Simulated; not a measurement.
# TiNi (Pm-3m): further runs

Runs on TiNi. Level: PBE. Tasks: single point.

Program: an electronic-structure code. These are calculated values, not measurements. Logs are shortened: lines on timing, memory, paths and dates and some standing lists are left out, and cuts for length are marked.

## (1) The structure

Symmetry: Pm-3m, No. 221, cubic system. The conventional cell has a = 2.988 Å, b = 2.988 Å, c = 2.988 Å, α = 90.00°, β = 90.00°, γ = 90.00°. Ni (site symmetry m-3m) is surrounded by 8 Ti at 2.59 Å. Ti (site symmetry m-3m) is surrounded by 8 Ni at 2.59 Å.

The cell comes from a database or a generator and needn't be the stable form of this composition.

## (2) Single point, PBE, collinear spin, program default start

Contents of input.yaml:

```yaml
crystal:
  lattice:
    - [2.98806613, 0.0, 0.0]
    - [0.0, 2.98806613, 0.0]
    - [0.0, 0.0, 2.98806613]
  atoms:
    - { symbol: Ni, position: [0.0, 0.0, 0.0] }
    - { symbol: Ti, position: [0.5, 0.5, 0.5] }
hamiltonian:
  xc: pbe
  pseudopotentials: { kind: paw }
magnetization:
  spin_polarized: true
  initial_magnetization: 0.0
  spin_locking: { lock_magnetization: hard }
kpoints:
  mp_grid: { grid: [8, 8, 8] }
scf:
  occupations: { method: fermi_dirac, width: 0.05 }
  lower_state_search: "off"
output:
  forces: true
  stress: true
  eigenvalues: true
```

Potentials or basis: built-in PAW.

The run is started by

```console
$ dft run input.yaml --threads 2 --pin off --max-ram 5632MiB --backend cpu --events-out ev --progress --plain --runs-dir out
```

The log of the run:

```text
Warning: output.stress: scf.convergence.dr2_threshold = 1e-7 eV (the SCF's general default) is looser than the 2e-10 eV advised for a printed stress (1e-10 eV for each atom of the cell: 2). What an SCF threshold leaves in a stress goes as its square root, and in the free energy as the threshold itself, and one threshold admits the most on a small cell: of the crystals measured, under no hybrid functional and no lock of the moments, on runs that ended without the residual-converged pass, on stresses that held no estimate of that error, the worst erred by over 100 MPa in a component at 1e-7 eV an atom and by under 5 at 1e-10. Set scf.convergence.dr2_threshold to 2e-10 eV or tighter. The threshold is an SCF's pass mark: one that does not reach it within its budget of iterations ends unconverged, or closes short of it on a stop that the run arms, and scf.convergence.dr2_threshold's page says what that costs each kind of run
Warning: RAYON_NUM_THREADS=2 ignored (pool sized by the plan → 2); use --threads N
Engine: dft, x86_64-unknown-linux-gnu
Pseudopotentials: kind: paw
Pseudopotential: Ni, paw, valence charge 18, recommended cutoff 420 eV (normal), Ni.paw
Pseudopotential: Ti, paw, valence charge 12, recommended cutoff 420 eV (normal), Ti.paw
Functional definition: PBE
  parameter kappa = 0.804
  parameter beta = 0.06672455060314922
  exchange = pbe_x(kappa = kappa, mu = beta*pi^2/3)
  correlation = pbe_c(beta = beta)
Crystal: 2 atoms, lattice volume = 26.679 Å³
Basis set: ecut = 420 eV, 485 PW (Γ), exchange–correlation on 40×40×40 points (8 copies of the dense FFT grid, shifted against one another)
Bands: 19, of which v1, the nominal top of the filled ones, is band 15 counted from 1 (14 counted from 0)
Symmetry: 48 space group operations
Space group: Pm-3m (ITA 221), of the structure as read, at distance tolerance 3.0e-5 Å
k-points: 35 of 512
Non-local potential: Ni, projectors of the file, l = 0: 3, l = 1: 2, l = 2: 3, l = 3: 1
Non-local potential: Ti, projectors of the file, l = 0: 3, l = 1: 2, l = 2: 3, l = 3: 1
PAW form: soft (Blöchl's): semilocal exchange-correlation on the pseudo side does not see the compensation charge
PAW one-centre angular grid: Ni, 590 points (default); XC on 64 Gauss nodes
PAW one-centre angular grid: Ti, 590 points (default); XC on 64 Gauss nodes
Initial density: superposition of atomic densities (chi_scale 0.1, normalization cell, long waves kept (reshape's long-wave potential 0.00 eV rms))
Initial wavefunctions: pseudopotential atomic-orbital guess
Functional: x = pbe(κ = 0.804, μ = 0.2195149727645171), c = pbe(β = 0.06672455060314922)
SCF iter   1: F=—  HF=-8340.337781 eV  |F-HF|=—  |Δ(HF+E_count)|=         —  Δρ=2.60e-2 (↑2.60e-2 ↓2.60e-2)  dr2=9.43e-1  dr2_m=0.00e0  M=0.000 μB ∫|m|=0.000 μB  β_m=0.30  ethr=3.10e-3  ⟨swp⟩=3.3  Hψ=2541  notcnv=0
preconditioner: auto → none  [metal: Δε(μ)=0.062 eV  Ē_g=4.455 eV  σ=0.050 eV  W_gap=0.30  n_scr=6 (ndim 8)  ℏωp=26.9 eV  f_vac=0.000  D(μ)=1.40/eV (n_scr^D=18)  sad-step TF]
SCF iter   2: F=—  HF=-8340.175014 eV  |F-HF|=—  |Δ(HF+E_count)|=   1.63e-1  Δρ=1.48e-2 (↑1.48e-2 ↓1.48e-2)  dr2=3.00e-1  dr2_m=0.00e0  M=0.000 μB ∫|m|=0.000 μB  β_m=0.47  ethr=3.10e-3  ⟨swp⟩=2.0  Hψ=1066  notcnv=0
SCF iter   3: F=—  HF=-8340.114262 eV  |F-HF|=—  |Δ(HF+E_count)|=   6.08e-2  Δρ=1.10e-2 (↑1.10e-2 ↓1.10e-2)  dr2=1.02e-1  dr2_m=0.00e0  M=0.000 μB ∫|m|=0.000 μB  β_m=0.50  ethr=1.00e-3  ⟨swp⟩=2.0  Hψ=1035  notcnv=0
SCF iter   4: F=—  HF=-8340.144697 eV  |F-HF|=—  |Δ(HF+E_count)|=   3.04e-2  Δρ=2.45e-2 (↑2.45e-2 ↓2.45e-2)  dr2=5.62e-1  dr2_m=0.00e0  M=0.000 μB ∫|m|=0.000 μB  β_m=0.33  ethr=3.41e-4  ⟨swp⟩=2.2  Hψ=1168  notcnv=0  recentre
SCF iter   5: F=—  HF=-8340.112220 eV  |F-HF|=—  |Δ(HF+E_count)|=   3.25e-2  Δρ=4.12e-3 (↑4.12e-3 ↓4.12e-3)  dr2=1.46e-2  dr2_m=0.00e0  M=0.000 μB ∫|m|=0.000 μB  β_m=0.54  ethr=3.41e-4  ⟨swp⟩=2.3  Hψ=1069  notcnv=0
SCF iter   6: F=—  HF=-8340.111671 eV  |F-HF|=—  |Δ(HF+E_count)|=   5.49e-4  Δρ=1.44e-3 (↑1.44e-3 ↓1.44e-3)  dr2=1.54e-3  dr2_m=0.00e0  M=0.000 μB ∫|m|=0.000 μB  β_m=0.76  ethr=4.86e-5  ⟨swp⟩=1.4  Hψ=874  notcnv=0
SCF iter   7: F=—  HF=-8340.111628 eV  |F-HF|=—  |Δ(HF+E_count)|=   4.27e-5  Δρ=5.49e-5 (↑5.49e-5 ↓5.49e-5)  dr2=2.60e-6  dr2_m=0.00e0  M=0.000 μB ∫|m|=0.000 μB  β_m=0.73  ethr=5.13e-6  ⟨swp⟩=1.0  Hψ=666  notcnv=0
SCF iter   8: F=—  HF=-8340.111623 eV  |F-HF|=—  |Δ(HF+E_count)|=   5.47e-6  Δρ=1.10e-5 (↑1.10e-5 ↓1.10e-5)  dr2=1.45e-7  dr2_m=0.00e0  M=0.000 μB ∫|m|=0.000 μB  β_m=0.77  ethr=8.68e-9  ⟨swp⟩=2.1  Hψ=981  notcnv=0
SCF iter   9: F=-8340.111623 eV  HF=-8340.111623 eV  |F-HF|=7.56e-9  |Δ(HF+E_count)|=   2.57e-9  Δρ=2.56e-6 (↑2.56e-6 ↓2.56e-6)  dr2=7.76e-9  dr2_m=0.00e0  M=0.000 μB ∫|m|=0.000 μB  ethr=3.33e-10  ⟨swp⟩=4.0  Hψ=2087  notcnv=0
SCF 1 converged in 9 iterations: F = -8340.111623 eV  dr2 = 7.76e-9
SCF converged after 9 iterations
Stability checked in part: among states of this total moment the steps that led to this state did not find it unstable. No probe was made; neither looks for a lower state of another moment (fixed_total_moment; see scf.lower_state_search)
Magnetization: 0.0000 μB (15.0000 up, 15.0000 down)
Absolute magnetization: 0.0000 μB (∫|ρ↑−ρ↓|)
Spin contamination: 0.0000 ħ² per cell (⟨S²⟩ above its minimum at these occupations)
Per-site moments (μB) at R_I (Å): [(0.0, 1.0674432354167402), (0.0, 1.0674432354167402)]
Free energy (F): -8340.111623 eV
Harris-Foulkes:  -8340.111623 eV  (|F-HF|=7.56e-9)
Internal energy: -8340.090724 eV  (E = F + TS)
E sigma→0 (E₀):  -8340.101173 eV
Entropy (-TS):   -0.020899 eV (-10.449 meV/atom)
Fermi energy:    16.433158 (↑ 16.433158, ↓ 16.433158) eV
--- Per-component energies (eV) ---
  E_band       = -446.141942
  E_kinetic    = 556.496789
  E_local      = -4570.705488  (includes V_loc(G=0)·N_el)
  E_nonlocal   = 640.621387
  E_hartree    = 1927.075167
  E_xc         = -183.483121
  E_vxc        = -232.911588  (∫ρ·V_xc dr)
  E_paw        = -2675.847201  (= ΣΔE_a)
  E_vpaw       = -693.790719  (= ΣTr[D̂ρ^β])
  E_aug_tail   = 0.000624  (compensation charges beyond the density's cutoff)
  E_ewald      = -4034.248881
  E_smearing   = -0.020899  (= −TS)
  E_closure    = 0.000000  (closes the sum)
  Σ components = -8340.111623   (vs F -8340.111623, Δ=0.00e0)
--- Forces (eV/Å), atoms counted from 1 ---
  atom   1  Ni    -0.00000000     0.00000000    -0.00000000
  atom   2  Ti     0.00000000     0.00000000    -0.00000000
  max |Σ_I F_I| component: 4.34e-30 eV/Å
--- Stress (GPa, compression-positive) ---
        4.048714       0.000000       0.000000
        0.000000       4.048714       0.000000
        0.000000       0.000000       4.048714
  P = ⅓ Tr σ = 4.0487 GPa (40.487 kbar)
--- Band table (eV; the first three rows and the last of 70) ---
  k-point 0 ↑: bands = ["-87.0441", "-47.4293", "-47.4293", "-47.4293", "-40.6648", "-16.7738", "-16.7738", "-16.7738", "8.6371", "12.5862", "12.5862", "14.5084", "14.5084", "14.5084", "16.9430", "16.9430", "19.0781", "19.0781", "19.0781"]
  k-point 1 ↑: bands = ["-87.0440", "-47.4315", "-47.4291", "-47.4291", "-40.6599", "-16.8183", "-16.7705", "-16.7705", "8.9416", "12.7077", "12.7097", "14.4880", "14.4880", "14.5506", "16.8143", "16.9869", "18.6973", "18.6973", "19.0276"]
  k-point 2 ↑: bands = ["-87.0437", "-47.4370", "-47.4287", "-47.4287", "-40.6481", "-16.9245", "-16.7626", "-16.7626", "9.8068", "12.9686", "13.0505", "14.4451", "14.4451", "14.6568", "16.4579", "16.9494", "17.9511", "17.9511", "18.9015"]
  k-point 34 ↓: bands = ["-87.0418", "-47.4407", "-47.4407", "-47.4407", "-40.5751", "-16.9961", "-16.9961", "-16.9961", "13.6692", "13.6692", "13.6692", "14.3123", "14.3123", "14.3123", "15.2486", "15.2486", "19.6167", "19.6167", "22.6592"]
```

Wall time 1 s (2 threads of Intel Xeon Platinum 8488C (Sapphire Rapids), shared host); peak memory 0.33 GiB.

What came out:

```yaml
Free_energy: -8340.1116 eV
Pressure: 4.0 GPa
Net_moment: 0.00 μB per cell
Absolute_moment: 0.00 μB per cell
```

Caveat: the total moment is fixed, so each spin has its own Fermi level; the thresholds are loose for stress.

## (3) Single point, PBE, collinear spin, ferromagnetic start

input.yaml, as its differences from that of step 2:

```diff
@@ -6,4 +6,4 @@
   atoms:
-    - { symbol: Ni, position: [0.0, 0.0, 0.0] }
-    - { symbol: Ti, position: [0.5, 0.5, 0.5] }
+    - { symbol: Ni, position: [0.0, 0.0, 0.0], spin: 0.25 }
+    - { symbol: Ti, position: [0.5, 0.5, 0.5], spin: 0.25 }
 hamiltonian:
@@ -13,3 +13,3 @@
   spin_polarized: true
-  initial_magnetization: 0.0
+  initial_magnetization: 0.5
   spin_locking: { lock_magnetization: hard }
```

Potentials or basis: built-in PAW.

The run is started by

```console
$ dft run input.yaml --threads 2 --pin off --max-ram 5632MiB --backend cpu --events-out ev --progress --plain --runs-dir out
```

Wall time 2.5 s (2 threads of Intel Xeon Platinum 8488C (Sapphire Rapids), shared host); peak memory 0.35 GiB.

Results (log left out):

```
Free energy     : -8340.0920 eV
Pressure        : 4.1 GPa
Net moment      : 0.50 μB per cell
Absolute moment : 0.50 μB per cell
Site moments    : Ni +0.18; Ti +0.24 μB
```

Caveat: the total moment is fixed, so each spin has its own Fermi level; the thresholds are loose for stress.

## (4) Single point, PBE, collinear spin, ferromagnetic start

input.yaml, as its differences from that of step 3:

```diff
@@ -6,4 +6,4 @@
   atoms:
-    - { symbol: Ni, position: [0.0, 0.0, 0.0], spin: 0.25 }
-    - { symbol: Ti, position: [0.5, 0.5, 0.5], spin: 0.25 }
+    - { symbol: Ni, position: [0.0, 0.0, 0.0], spin: 0.5 }
+    - { symbol: Ti, position: [0.5, 0.5, 0.5], spin: 0.5 }
 hamiltonian:
@@ -13,3 +13,3 @@
   spin_polarized: true
-  initial_magnetization: 0.5
+  initial_magnetization: 1.0
   spin_locking: { lock_magnetization: hard }
```

The run is started by

```console
$ dft run input.yaml --threads 2 --pin off --max-ram 5632MiB --backend cpu --events-out ev --progress --plain --runs-dir out
```

Wall time 2.2 s (2 threads of Intel Xeon Platinum 8488C (Sapphire Rapids), shared host); peak memory 0.35 GiB.

Results (log left out):

- Free energy: -8340.0500 eV
- Pressure: 4.8 GPa
- Net moment: 1.00 μB per cell
- Absolute moment: 1.00 μB per cell
- Site moments: Ni +0.36; Ti +0.47 μB

Caveat: the total moment is fixed, so each spin has its own Fermi level; the thresholds are loose for stress.

## (5) Single point, PBE, collinear spin, ferromagnetic start

input.yaml, as its differences from that of step 4:

```diff
@@ -6,4 +6,4 @@
   atoms:
-    - { symbol: Ni, position: [0.0, 0.0, 0.0], spin: 0.5 }
-    - { symbol: Ti, position: [0.5, 0.5, 0.5], spin: 0.5 }
+    - { symbol: Ni, position: [0.0, 0.0, 0.0], spin: 0.75 }
+    - { symbol: Ti, position: [0.5, 0.5, 0.5], spin: 0.75 }
 hamiltonian:
@@ -13,3 +13,3 @@
   spin_polarized: true
-  initial_magnetization: 1.0
+  initial_magnetization: 1.5
   spin_locking: { lock_magnetization: hard }
```

Potentials or basis: built-in PAW.

The run is started by

```console
$ dft run input.yaml --threads 2 --pin off --max-ram 5632MiB --backend cpu --events-out ev --progress --plain --runs-dir out
```

The log of the run:

```text
Warning: output.stress: scf.convergence.dr2_threshold = 1e-7 eV (the SCF's general default) is looser than the 2e-10 eV advised for a printed stress (1e-10 eV for each atom of the cell: 2). What an SCF threshold leaves in a stress goes as its square root, and in the free energy as the threshold itself, and one threshold admits the most on a small cell: of the crystals measured, under no hybrid functional and no lock of the moments, on runs that ended without the residual-converged pass, on stresses that held no estimate of that error, the worst erred by over 100 MPa in a component at 1e-7 eV an atom and by under 5 at 1e-10. Set scf.convergence.dr2_threshold to 2e-10 eV or tighter. The threshold is an SCF's pass mark: one that does not reach it within its budget of iterations ends unconverged, or closes short of it on a stop that the run arms, and scf.convergence.dr2_threshold's page says what that costs each kind of run
Warning: RAYON_NUM_THREADS=2 ignored (pool sized by the plan → 2); use --threads N
[... 9 set-up lines as earlier in the session ...]
Crystal: 2 atoms, lattice volume = 26.679 Å³
Basis set: ecut = 420 eV, 485 PW (Γ), exchange–correlation on 40×40×40 points (8 copies of the dense FFT grid, shifted against one another)
Bands: 20, of which v1, the nominal top of the filled ones, is band 15 counted from 1 (14 counted from 0)
[... 2 set-up lines as earlier in the session ...]
Magnetic group: BNS 221.92 (UNI 1594), of the structure as read, at distance tolerance 3.0e-5 Å
k-points: 35 of 512
[... 5 set-up lines as earlier in the session ...]
Initial density: superposition of atomic densities (chi_scale 0.1, normalization cell)
Starting moments: Σ|m| = 1.5 μB on 2 of 2 sites
[... 2 set-up lines as earlier in the session ...]
SCF iter   1: F=—  HF=-8340.699340 eV  |F-HF|=—  |Δ(HF+E_count)|=         —  Δρ=9.22e-2 (↑6.24e-2 ↓9.22e-2)  dr2=6.44e0  dr2_m=2.19e-1  M=1.500 μB ∫|m|=1.500 μB  β_m=0.30  ethr=3.10e-3  ⟨swp⟩=3.4  Hψ=5225  notcnv=0
preconditioner: auto → none  [metal: Δε(μ)=0.020 eV  Ē_g=6.125 eV  σ=0.050 eV  W_gap=0.10  n_scr=6 (ndim 8)  ℏωp=26.9 eV  f_vac=0.000  D(μ)=2.26/eV (n_scr^D=26)  sad-step TF]
SCF iter   2: F=—  HF=-8340.203479 eV  |F-HF|=—  |Δ(HF+E_count)|=   4.96e-1  Δρ=5.72e-2 (↑4.72e-2 ↓5.72e-2)  dr2=1.48e0  dr2_m=5.20e-2  M=1.500 μB ∫|m|=1.500 μB  β_m=0.26  ethr=3.10e-3  ⟨swp⟩=3.0  Hψ=3019  notcnv=0  defer=24
[... 15 lines left out ...]
an eigenvalue changed by more than its tolerance at an iteration that met the thresholds in force, so the SCF went on 1 time: the last check found none over its tolerance
Magnetization: 1.5000 μB (15.7500 up, 14.2500 down)
Absolute magnetization: 1.5000 μB (∫|ρ↑−ρ↓|, with the PAW one-centre terms)
Spin contamination: 0.0033 ħ² per cell (⟨S²⟩ above its minimum at these occupations)
Per-site moments (μB) at R_I (Å): [(0.5744105201418679, 1.0674432354167402), (0.6651231235371178, 1.0674432354167402)]
Free energy (F): -8339.960965 eV
Harris-Foulkes:  -8339.960965 eV  (|F-HF|=2.66e-10)
Internal energy: -8339.938007 eV  (E = F + TS)
E sigma→0 (E₀):  -8339.949486 eV
Entropy (-TS):   -0.022959 eV (-11.479 meV/atom)
Fermi energy:    16.349777 (↑ 16.619496, ↓ 16.080057) eV
--- Per-component energies (eV) ---
  E_band       = -445.462784
  E_kinetic    = 557.031815
  E_local      = -4572.358509  (includes V_loc(G=0)·N_el)
  E_nonlocal   = 641.734969
  E_hartree    = 1927.973690
  E_xc         = -183.461374
  E_vxc        = -232.879681  (∫ρ·V_xc dr)
  E_paw        = -2676.610334  (= ΣΔE_a)
  E_vpaw       = -694.938747  (= ΣTr[D̂ρ^β])
  E_aug_tail   = 0.000617  (compensation charges beyond the density's cutoff)
  E_ewald      = -4034.248881
  E_smearing   = -0.022959  (= −TS)
  E_closure    = -0.000000  (closes the sum)
  Σ components = -8339.960965   (vs F -8339.960965, Δ=0.00e0)
--- Forces (eV/Å), atoms counted from 1 ---
  atom   1  Ni    -0.00000000    -0.00000000     0.00000000
  atom   2  Ti     0.00000000     0.00000000    -0.00000000
  max |Σ_I F_I| component: 2.29e-29 eV/Å
--- Stress (GPa, compression-positive) ---
        5.987476       0.000000       0.000000
        0.000000       5.987476       0.000000
        0.000000       0.000000       5.987476
  P = ⅓ Tr σ = 5.9875 GPa (59.875 kbar)
--- Band table (eV; the first three rows and the last of 70) ---
  k-point 0 ↑: bands = ["-87.4568", "-47.8350", "-47.8350", "-47.8350", "-40.7359", "-16.8583", "-16.8583", "-16.8583", "8.4433", "12.1880", "12.1880", "14.2649", "14.2649", "14.2649", "16.5590", "16.5590", "19.0074", "19.0074", "19.0074", "24.9874"]
  k-point 1 ↑: bands = ["-87.4567", "-47.8372", "-47.8348", "-47.8348", "-40.7309", "-16.9037", "-16.8550", "-16.8550", "8.7482", "12.3059", "12.3102", "14.2436", "14.2436", "14.3052", "16.4383", "16.6038", "18.6212", "18.6212", "18.9591", "23.6432"]
  k-point 2 ↑: bands = ["-87.4565", "-47.8426", "-47.8344", "-47.8344", "-40.7189", "-17.0121", "-16.8470", "-16.8470", "9.6134", "12.5811", "12.6286", "14.1979", "14.1979", "14.4062", "16.1063", "16.5630", "17.8692", "17.8692", "18.8387", "21.5171"]
  k-point 34 ↓: bands = ["-86.8110", "-47.2199", "-47.2199", "-47.2199", "-39.9878", "-16.4226", "-16.4226", "-16.4226", "13.7753", "13.7753", "13.7753", "14.6042", "14.6042", "14.6042", "15.6139", "15.6139", "20.2811", "20.2811", "22.7223", "24.8509"]
```

Run time: 2.3 s. Hardware: 2 threads of Intel Xeon Platinum 8488C (Sapphire Rapids), shared host; peak memory 0.35 GiB.

What came out:

```
Free energy     : -8339.9610 eV
Pressure        : 6.0 GPa
Net moment      : 1.50 μB per cell
Absolute moment : 1.50 μB per cell
Site moments    : Ni +0.57; Ti +0.67 μB
```

Caveat: the total moment is fixed, so each spin has its own Fermi level; the thresholds are loose for stress.

## (6) Summary

```csv
spin,fixed moment (μB),pressure (GPa),moment (μB)
"collinear, program default start",0.0,4.0,0.00
"collinear, ferromagnetic start",0.5,4.1,0.50
"collinear, ferromagnetic start",1.0,4.8,1.00
"collinear, ferromagnetic start",1.5,6.0,1.50
```

Alike in all rows: task single point; level PBE; potentials or basis built-in PAW; cell as given; k mesh 8 × 8 × 8; cutoff (eV) 420; smearing fermi-dirac 0.05 eV.

Caveats: the total moment is fixed, so each spin has its own Fermi level; the thresholds are loose for stress.

Total energies depend on the potentials used, so only differences within one code and one set of settings carry meaning.
